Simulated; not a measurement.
A plane-wave DFT run (scalar-relativistic PAW potentials unless the input names others): input and command.

```yaml
crystal:
  lattice:
    - [3.30622656, 0.0, 0.0]
    - [0.0, 3.30622656, 0.0]
    - [0.0, 0.0, 2.92473888]
  atoms:
    - { symbol: Ti, position: [0.0, 0.0, 0.0] }
    - { symbol: Al, position: [0.5, 0.5, 0.5] }
basis:
  ecutwfc: 420
kpoints:
  mp_grid: { grid: [16, 16, 16], kspacing: 0.3 }
hamiltonian:
  xc: lda
scf:
  occupations: { method: gaussian, width: 0.15 }
  max_iter: 80
output:
  forces: true
  eigenvalues: true
  stress: true
```

```bash
dft run input.yaml --threads 1 --pin off --max-ram 2560MiB --backend cpu --events-out ev --progress --plain --runs-dir out
```

What is wrong with this input?

The program refuses it, because of a mesh typed together with a spacing (kpoints.mp_grid.kspacing: not typed → 0.3). Without that key it is accepted.

Abridged log:
```
Error: invalid value for `kpoints.mp_grid.kspacing`: mutually exclusive with `grid` — set one or the other
```